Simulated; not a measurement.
GaAs:

```
As Ga
1.0
    -2.47805    2.63170    1.48483
     2.47805   -2.63170    1.48483
     2.47805    2.63170   -1.48483
As Ga
1 1
Direct
  0.95242 0.95242 0.00000
  0.60206 0.10206 0.50000
```

Measurements of this composition are mostly on another form, of space group No. 216.

```yaml
Program: an electronic-structure code
Task: relaxation of cell and atoms
Functional: RPBE
Dispersion: D4
Potentials_or_basis: built-in PAW
Cutoff: "420 eV (not typed: the program's choice for these potentials)"
k_mesh: 10 × 10 × 10
Occupations: fermi-dirac, width 0.05 eV
Spin: no spin polarisation
```

At the start: volume 19.37 Å³/atom.

Problem. How do energy, volume and symmetry change on relaxing?

Solution. It ends after 8 steps and the volume is 17.81 Å³/atom (-8.1 %); space group I-4m2 (No. 119, to 0.05 Å).

Step by step:
| step | energy change (eV) | largest force (eV/Å) | volume (Å³) |
| --- | --- | --- | --- |
| 1 | 0.0000 | 0.0187 | 38.73 |
| 2 | -0.0583 | 0.0225 | 34.78 |
| 3 | -0.0653 | 0.0479 | 35.64 |
| 4 | -0.0717 | 0.0634 | 35.85 |
| 5 | -0.0754 | 0.0450 | 35.75 |
| 6 | -0.0771 | 0.0084 | 35.63 |
| 7 | -0.0772 | 0.0011 | 35.61 |
| 8 | -0.0763 | 0.0009 | 35.61 |

Final structure:
```cif
data_structure
_symmetry_space_group_name_H-M 'P 1'
_symmetry_Int_Tables_number 1
_cell_length_a 3.8266
_cell_length_b 3.8266
_cell_length_c 3.8266
_cell_angle_alpha 97.775
_cell_angle_beta 97.739
_cell_angle_gamma 136.890
_cell_volume 35.61
loop_
_atom_site_label
_atom_site_type_symbol
_atom_site_fract_x
_atom_site_fract_y
_atom_site_fract_z
_atom_site_occupancy
As1 As 0.90277 0.90277 0.00000 1
Ga1 Ga 0.65171 0.15171 0.50000 1
```

Caveat: the plane-wave basis is chosen anew once the cell has moved, so the energies of steps on either side of that aren't comparable; pairwise dispersion overbinds metals, which lowers pressure and volume; the PAW data sets come from PBE, with cores solved anew for the run's functional, which leaves a small shift of forces and pressure.

Run time: the RPBE+D4 cell relaxation behind this (2 atoms in its input) took 57 s of wall time on 2 threads of Intel Xeon Platinum 8488C (Sapphire Rapids), with a peak memory of 0.51 GiB. Command: `dft run input.yaml --threads 2 --pin off --max-ram 5632MiB --backend cpu --events-out ev --progress --plain --runs-dir out`. The host was shared with other jobs. The program was a development build.
